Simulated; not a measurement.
The geometry is COD entry 1522938, unchecked; take it as a test cell.

An input for YbPd3 and the output that it gave: DFT, PBE, all-electron LAPW, scalar-relativistic.

```yaml
crystal:
  lattice:
    - [4.046, 0.0, 0.0]
    - [0.0, 4.046, 0.0]
    - [0.0, 0.0, 4.046]
  atoms:
    - { symbol: Yb, position: [0.0, 0.0, 0.0] }
    - { symbol: Pd, position: [0.0, 0.5, 0.5] }
    - { symbol: Pd, position: [0.5, 0.0, 0.5] }
    - { symbol: Pd, position: [0.5, 0.5, 0.0] }
kpoints:
  mp_grid: { grid: [8, 8, 8] }
  band_path:
    path:
      - [0.0, 0.0, 0.0]
      - [0.0, 0.5, 0.0]
      - [0.5, 0.5, 0.0]
      - [0.0, 0.0, 0.0]
      - [0.5, 0.5, 0.5]
      - [0.0, 0.5, 0.0]
      - [0.5, 0.5, 0.5]
      - [0.5, 0.5, 0.0]
    npoints: 8
scf:
  occupations: { method: fermi_dirac, width: 0.08 }
hamiltonian:
  xc: pbe
  pseudopotentials: { kind: all_electron, lapw: { basis_error: 0.0005 } }
output:
  forces: true
  stress: true
  eigenvalues: true
  populations: true
  dos: { projected: true, de: 0.2, e_range: [-14, 8] }
```

Output:

```
Yb: projections on atomic orbitals take those of the free atom 1s2 2s2 2p6 3s2 3p6 3d10 4s2 4p6 4d10 4f14 5s2 5p6 5d0 6s2, of charge +0.00 (hamiltonian.pseudopotentials.projection_atoms)
Pd: projections on atomic orbitals take those of the free atom 1s2 2s2 2p6 3s2 3p6 3d10 4s2 4p6 4d10, of charge +0.00 (hamiltonian.pseudopotentials.projection_atoms)
LAPW: plane waves up to 8.987 Å⁻¹, error target 5.0e-4 eV per atom; small_component_spin mean_spin; Pd in spheres of 1.331 Å, 28 of its electrons in bands, Dirac shells []; Yb in spheres of 1.530 Å, 40 of its electrons in bands, Dirac shells []
Engine: dft
Pseudopotentials: kind: all_electron
Pseudopotential: Yb, LAPW, valence charge 40, Koelling and Harmon's equation, gaussian nucleus
Pseudopotential: Pd, LAPW, valence charge 28, Koelling and Harmon's equation, gaussian nucleus
Functional definition: PBE
  parameter kappa = 0.804
  parameter beta = 0.06672455060314922
  exchange = pbe_x(kappa = kappa, mu = beta*pi^2/3)
  correlation = pbe_c(beta = beta)
Crystal: 4 atoms, lattice volume = 66.233 Å³
Basis set: ecut = 307.7168925104853 eV, 799 PW (Γ), exchange–correlation at level 2
Bands: 75, of which v1, the nominal top of the filled ones, is band 62 counted from 1 (61 counted from 0)
Symmetry: 48 space group operations
Space group: Pm-3m (ITA 221), of the structure as read, at distance tolerance 4.0e-5 Å
k-points: 35 of 512
Non-local potential: Yb, projectors of the file, none
Non-local potential: Pd, projectors of the file, none
Initial density: superposition of atomic densities (chi_scale 0.1, normalization cell)
Initial wavefunctions: plane waves of lowest kinetic energy (no species holds an atomic orbital)
Functional: x = pbe(κ = 0.804, μ = 0.2195149727645171), c = pbe(β = 0.06672455060314922)
iter 1 solved again at ethr=1.30e-3 eV; its pass at ethr=1.00e-1 eV (dr2=1.61e0 eV) is discarded
SCF iter   1: F=—  HF=-794471.689219 eV  |F-HF|=—  |Δ(HF+E_count)|=         —  Δρ=6.20e-2  dr2=1.61e0  ethr=1.30e-3  ⟨swp⟩=2.1  Hψ=16140  notcnv=0
preconditioner: auto → Kerker (q_TF=auto, 3.029 Å⁻¹)  [metal: Δε(μ)=0.013 eV  Ē_g=11.245 eV  σ=0.080 eV  W_gap=0.04  n_scr=26 (ndim 8)  ℏωp=32.9 eV  f_vac=0.007  D(μ)=18.63/eV (n_scr^D=436)]
SCF iter   2: F=—  HF=-794492.860209 eV  |F-HF|=—  |Δ(HF+E_count)|=    2.12e1  Δρ=4.84e-2  dr2=4.20e0  ethr=1.30e-3  ⟨swp⟩=3.0  Hψ=7845  notcnv=0
SCF iter   3: F=—  HF=-794471.623377 eV  |F-HF|=—  |Δ(HF+E_count)|=    2.12e1  Δρ=3.44e-2  dr2=2.08e0  ethr=1.30e-3  ⟨swp⟩=2.3  Hψ=7291  notcnv=0
SCF iter   4: F=—  HF=-794480.433648 eV  |F-HF|=—  |Δ(HF+E_count)|=    8.81e0  Δρ=2.05e-1  dr2=6.72e1  ethr=1.30e-3  ⟨swp⟩=3.0  Hψ=7635  notcnv=0  recentre
SCF iter   5: F=—  HF=-794466.306947 eV  |F-HF|=—  |Δ(HF+E_count)|=    1.41e1  Δρ=2.79e-2  dr2=1.31e0  ethr=1.30e-3  ⟨swp⟩=2.2  Hψ=7295  notcnv=0
SCF iter   6: F=—  HF=-794466.515086 eV  |F-HF|=—  |Δ(HF+E_count)|=   2.08e-1  Δρ=2.04e-2  dr2=7.26e-1  ethr=1.06e-3  ⟨swp⟩=2.0  Hψ=6929  notcnv=0
iter 7 solved again at ethr=3.69e-5 eV; its pass at ethr=5.85e-4 eV (dr2=4.57e-2 eV) is discarded
SCF iter   7: F=—  HF=-794465.728068 eV  |F-HF|=—  |Δ(HF+E_count)|=   7.87e-1  Δρ=5.93e-3  dr2=4.57e-2  ethr=3.69e-5  ⟨swp⟩=2.0  Hψ=12673  notcnv=0
SCF iter   8: F=—  HF=-794465.738349 eV  |F-HF|=—  |Δ(HF+E_count)|=         —  Δρ=9.75e-3  dr2=1.56e-1  ethr=3.69e-5  ⟨swp⟩=2.0  Hψ=7556  notcnv=0
the basis was enlarged: its passes take 1.1 MiB over the memory plan, 1 of 1 planned eigensolver slots
SCF iter   9: F=—  HF=-794465.724633 eV  |F-HF|=—  |Δ(HF+E_count)|=   1.37e-2  Δρ=5.16e-3  dr2=4.10e-2  ethr=3.69e-5  ⟨swp⟩=2.0  Hψ=6845  notcnv=0
SCF iter  10: F=—  HF=-794465.720775 eV  |F-HF|=—  |Δ(HF+E_count)|=   3.86e-3  Δρ=4.94e-3  dr2=4.36e-2  ethr=3.30e-5  ⟨swp⟩=2.0  Hψ=6849  notcnv=0
SCF iter  11: F=—  HF=-794465.719385 eV  |F-HF|=—  |Δ(HF+E_count)|=   1.39e-3  Δρ=4.31e-3  dr2=3.38e-2  ethr=3.30e-5  ⟨swp⟩=2.0  Hψ=6846  notcnv=0
SCF iter  12: F=—  HF=-794465.715705 eV  |F-HF|=—  |Δ(HF+E_count)|=   3.68e-3  Δρ=1.39e-3  dr2=3.55e-3  ethr=2.72e-5  ⟨swp⟩=2.0  Hψ=6911  notcnv=0
SCF iter  13: F=—  HF=-794465.715287 eV  |F-HF|=—  |Δ(HF+E_count)|=   4.18e-4  Δρ=3.07e-4  dr2=1.03e-4  ethr=2.86e-6  ⟨swp⟩=2.0  Hψ=7650  notcnv=0
SCF iter  14: F=—  HF=-794465.715441 eV  |F-HF|=—  |Δ(HF+E_count)|=   1.54e-4  Δρ=8.95e-4  dr2=1.48e-3  ethr=8.32e-8  ⟨swp⟩=2.0  Hψ=7650  notcnv=0
SCF iter  15: F=—  HF=-794465.715274 eV  |F-HF|=—  |Δ(HF+E_count)|=   1.67e-4  Δρ=1.62e-4  dr2=4.64e-5  ethr=8.32e-8  ⟨swp⟩=2.0  Hψ=7650  notcnv=0
SCF iter  16: F=—  HF=-794465.715267 eV  |F-HF|=—  |Δ(HF+E_count)|=   7.00e-6  Δρ=7.17e-5  dr2=8.89e-6  ethr=3.74e-8  ⟨swp⟩=2.0  Hψ=7650  notcnv=0
SCF iter  17: F=—  HF=-794465.715266 eV  |F-HF|=—  |Δ(HF+E_count)|=   7.41e-7  Δρ=1.71e-5  dr2=1.80e-7  ethr=7.17e-9  ⟨swp⟩=2.0  Hψ=7650  notcnv=0
SCF iter  18: F=-794465.715266 eV  HF=-794465.715266 eV  |F-HF|=5.27e-8  |Δ(HF+E_count)|=   2.48e-8  Δρ=6.46e-6  dr2=3.53e-8  ethr=1.45e-10  ⟨swp⟩=2.0  Hψ=7650  notcnv=0
SCF 1 converged in 18 iterations: F = -794465.715266 eV  dr2 = 3.53e-8
NSCF: frozen V_eff on 57 k-points
SCF converged after 18 iterations
Free energy (F): -794465.715266 eV
Harris-Foulkes:  -794465.715266 eV  (|F-HF|=5.27e-8)
Internal energy: -794465.519495 eV  (E = F + TS)
E sigma→0 (E₀):  -794465.617381 eV
Entropy (-TS):   -0.195771 eV (-48.943 meV/atom)
Fermi energy:    20.738993 eV
--- Per-component energies (eV) ---
  E_band       = -12640.879917
  E_kinetic    = 852910.568326
  E_xc         = -19773.480952
  E_electrostatic = -1627602.606870  (all electrons and nuclei)
  E_smearing   = -0.195771  (= −TS)
  E_closure    = 0.000000  (closes the sum)
  E_atoms      = -794450.330462  (free atoms, spherical and without spin; not in F)
  Σ components = -794465.715266   (vs F -794465.715266, Δ=0.00e0)
  Basis errors (estimates in eV, not in F): energy 1.1e-4 per atom: plane waves 8.7e-5 (4.4e-5 summed), levels above the bands 1.1e-76, relativity 3.4e-8, radial functions 2.8e-5, core shells 1.5e-7; eigenvalues (radial functions only) 8.0e-7; not estimated: angular momenta, meshes, grids; target (lapw.basis_error) 5.0e-4; muffin-tin radii Pd 1.331 Å, Yb 1.530 Å
--- Forces (eV/Å), atoms counted from 1 ---
  atom   1  Yb    -0.00000000    -0.00000000     0.00000000
  atom   2  Pd     0.00000000     0.00000000     0.00000000
  atom   3  Pd     0.00000000    -0.00000000     0.00000000
  atom   4  Pd    -0.00000000    -0.00000000    -0.00000000
  max |Σ_I F_I| component: 5.98e-30 eV/Å
--- Stress (GPa, compression-positive) ---
        7.302977       0.000000       0.000000
        0.000000       7.302977       0.000000
        0.000000       0.000000       7.302977
  P = ⅓ Tr σ = 7.3030 GPa (73.030 kbar)
--- Band table (eV; the first three rows and the last of 35) ---
  k-point 0: bands = ["-314.9308", "-314.9308", "-314.9308", "-303.3640", "-303.3640", "-303.3640", "-303.3555", "-303.3555", "-303.3555", "-303.3191", "-303.3191", "-303.3191", "-303.3191", "-303.3191", "-303.3191", "-303.2840", "-303.2840", "-303.2840", "-154.7399", "-154.7399", "-154.7399", "-154.7369", "-154.7369", "-63.1049", "-63.0725", "-63.0725", "-30.2525", "-28.9284", "-28.9284", "-28.9284", "-28.8453", "-28.8453", "-28.8453", "-28.7181", "-28.7181", "-28.7181", "-2.4969", "-2.4969", "-2.4969", "14.2702", "16.1471", "16.1471", "16.1571", "16.4955", "16.4955", "16.4955", "18.6289", "18.6289", "18.6289", "19.8582", "19.8582", "20.3222", "20.3222", "20.3222", "20.3299", "20.3299", "20.3299", "20.3471", "20.4181", "20.8327", "20.8327", "20.8327", "24.6604", "24.6604", "24.6604", "25.3323", "25.3323", "28.3384", "28.3384", "28.3384", "32.2766", "32.2919", "32.2919", "32.2919", "34.3916"]
  k-point 1: bands = ["-314.9308", "-314.9308", "-314.9308", "-303.3640", "-303.3640", "-303.3640", "-303.3555", "-303.3555", "-303.3555", "-303.3191", "-303.3191", "-303.3191", "-303.3191", "-303.3191", "-303.3191", "-303.2840", "-303.2840", "-303.2840", "-154.7399", "-154.7399", "-154.7399", "-154.7369", "-154.7369", "-63.1038", "-63.0736", "-63.0725", "-30.2542", "-28.9246", "-28.9246", "-28.9208", "-28.8464", "-28.8464", "-28.8456", "-28.7240", "-28.7209", "-28.7209", "-2.5147", "-2.4989", "-2.4989", "14.4701", "16.2338", "16.2632", "16.2736", "16.5521", "16.5980", "16.5980", "18.5465", "18.6688", "18.6688", "19.7547", "19.8281", "20.2548", "20.2638", "20.2638", "20.3310", "20.3377", "20.3377", "20.3575", "20.4249", "20.5950", "20.5950", "20.8329", "23.4294", "24.6987", "24.6987", "25.2345", "26.0167", "28.2812", "28.3053", "28.3053", "31.4234", "32.5336", "32.7543", "32.7543", "34.5924"]
  k-point 2: bands = ["-314.9308", "-314.9308", "-314.9308", "-303.3640", "-303.3640", "-303.3640", "-303.3555", "-303.3555", "-303.3555", "-303.3191", "-303.3191", "-303.3191", "-303.3191", "-303.3191", "-303.3191", "-303.2840", "-303.2840", "-303.2840", "-154.7399", "-154.7399", "-154.7399", "-154.7369", "-154.7369", "-63.1008", "-63.0766", "-63.0725", "-30.2583", "-28.9142", "-28.9142", "-28.9003", "-28.8499", "-28.8499", "-28.8463", "-28.7405", "-28.7277", "-28.7277", "-2.5571", "-2.5037", "-2.5037", "15.0369", "16.4485", "16.5469", "16.6250", "16.7100", "16.8984", "16.8984", "18.3285", "18.7529", "18.7529", "19.4846", "19.6977", "19.7527", "19.7527", "20.0540", "20.3068", "20.3800", "20.3819", "20.3819", "20.4309", "20.4309", "20.4881", "20.8336", "21.7656", "24.5233", "24.5233", "24.9810", "26.3691", "28.1522", "28.6745", "28.6745", "30.3616", "32.6967", "33.1891", "33.1891", "33.5959"]
  k-point 34: bands = ["-314.9308", "-314.9308", "-314.9308", "-303.3640", "-303.3640", "-303.3640", "-303.3555", "-303.3555", "-303.3555", "-303.3191", "-303.3191", "-303.3191", "-303.3191", "-303.3191", "-303.3191", "-303.2840", "-303.2840", "-303.2840", "-154.7399", "-154.7399", "-154.7399", "-154.7369", "-154.7369", "-63.0832", "-63.0832", "-63.0832", "-30.2482", "-28.9411", "-28.9411", "-28.9411", "-28.9296", "-28.7809", "-28.7809", "-28.7809", "-28.6969", "-28.6969", "-2.5592", "-2.5592", "-2.5592", "16.2486", "16.2486", "16.2486", "16.2930", "18.0076", "18.0076", "18.0076", "18.7233", "18.7233", "18.7233", "18.9994", "18.9994", "20.1918", "20.3195", "20.3195", "20.3195", "20.3533", "20.3533", "20.3533", "20.5176", "20.5176", "20.5176", "21.8207", "22.8264", "22.8264", "22.8264", "24.0683", "24.0683", "24.0683", "28.1312", "28.1312", "30.0706", "32.6005", "32.6005", "32.6005", "35.9786"]
--- Löwdin populations: 4 sites ---
  site symbol       q [e]
     0     Yb     71.4034
     1     Pd     45.3597
     2     Pd     45.3597
     3     Pd     45.3597
  spilling = 0.002488 (of n_electrons = 208.000000)
```

Spin polarisation is left out, and whether a magnetic state lies lower isn't shown here. Semilocal functionals without U also describe localised f shells poorly.

Run time: the run behind this (4 atoms in its input) took 2.6 min on one thread (processor not recorded). The program was a development build.
